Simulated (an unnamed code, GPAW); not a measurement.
This is a calculation of ZnNi for GPAW 26.7.0 (ASE script). 

The input run.py:

```python
from ase import Atoms
from ase.dft.bandgap import bandgap
from ase.io import write
from ase.units import GPa
from gpaw import GPAW, PW

atoms = Atoms(['Zn', 'Ni'],
              cell=[[2.7541809127, 0.0, 0.0],
                    [0.0, 2.7541809127, 0.0],
                    [0.0, 0.0, 3.214]],
              scaled_positions=[[0.5, 0.5, 0.5],
                                [0.0, 0.0, 0.0]],
              pbc=True)
atoms.set_initial_magnetic_moments([0.0, 1.0])

calc = GPAW(mode=PW(600),
            xc='LDA',
            kpts={'size': (10, 10, 8), 'gamma': True},
            occupations={'name': 'methfessel-paxton', 'order': 0, 'width': 0.05},
            nbands=25,
            convergence={'density': 1e-05, 'energy': 1e-05},
            maxiter=150,
            txt='gpaw.txt')
atoms.calc = calc
energy = atoms.get_potential_energy()
forces = atoms.get_forces()
stress = atoms.get_stress()
calc.write('gs.gpw')
write('result.traj', atoms)
print(f'Energy: {energy:.6f} eV')
print('Forces (eV/A):')
print(forces.round(4))
print('Stress (GPa):', (stress / GPa).round(3))
print('Moments:', calc.get_magnetic_moments().round(3))
print('Fermi level:', round(calc.get_fermi_level(), 4), 'eV')
print(f'Gap: {bandgap(calc)[0]:.4f} eV, direct: {bandgap(calc, direct=True)[0]:.4f} eV')
```

Potentials or basis: the program's PAW data sets (release 1.2.1) made for this functional, pw.

Launch:

```sh
$ OMP_NUM_THREADS=1 python run.py
```

Task: Set up the same calculation for the unnamed code. Potentials or basis there: all-electron LAPW, scalar-relativistic.

Result: As run (cutoffs and basis follow the program's own potentials, and thresholds, step limits or extra output files can differ):

The input input.yaml:

```yaml
crystal:
  lattice:
    - [2.7541809127, 0.0, 0.0]
    - [0.0, 2.7541809127, 0.0]
    - [0.0, 0.0, 3.214]
  atoms:
    - { symbol: Zn, position: [0.5, 0.5, 0.5] }
    - { symbol: Ni, position: [0.0, 0.0, 0.0], spin: 1.0 }
kpoints:
  mp_grid: { grid: [10, 10, 8] }
scf:
  occupations: { method: gaussian, width: 0.05 }
hamiltonian:
  xc: lda
  pseudopotentials: { kind: all_electron, lapw: { basis_error: 0.001 } }
magnetization:
  spin_polarized: true
output:
  forces: true
  stress: true
  eigenvalues: true
```

Potentials or basis: all-electron LAPW, scalar-relativistic.

Launch:

```console
$ dft run input.yaml --threads 2 --pin off --max-ram 6144MiB --backend cpu --events-out ev --progress --plain --runs-dir out
```

Both were run:

|  | GPAW | unnamed code |
| --- | --- | --- |
| Pressure | -14.8 GPa | -14.9 GPa |
| Net moment | 0.00 μB per cell | 0.00 μB per cell |

Where the unnamed code's input types no cutoff or centring, it takes its own default and a Γ-centred mesh.

The two programs' LDA may be different fits to the electron gas.

The magnetic state is the one that the start led to; the real crystal's order can differ.

The cell lies far from this level's equilibrium.

Pressure is positive in compression.

Wall-clock times with 2 atoms in the input: LDA single point in the unnamed code, 14 s on 2 threads of Intel Xeon 6975P-C (Granite Rapids). The hosts were shared with other jobs. The unnamed code was a development build.
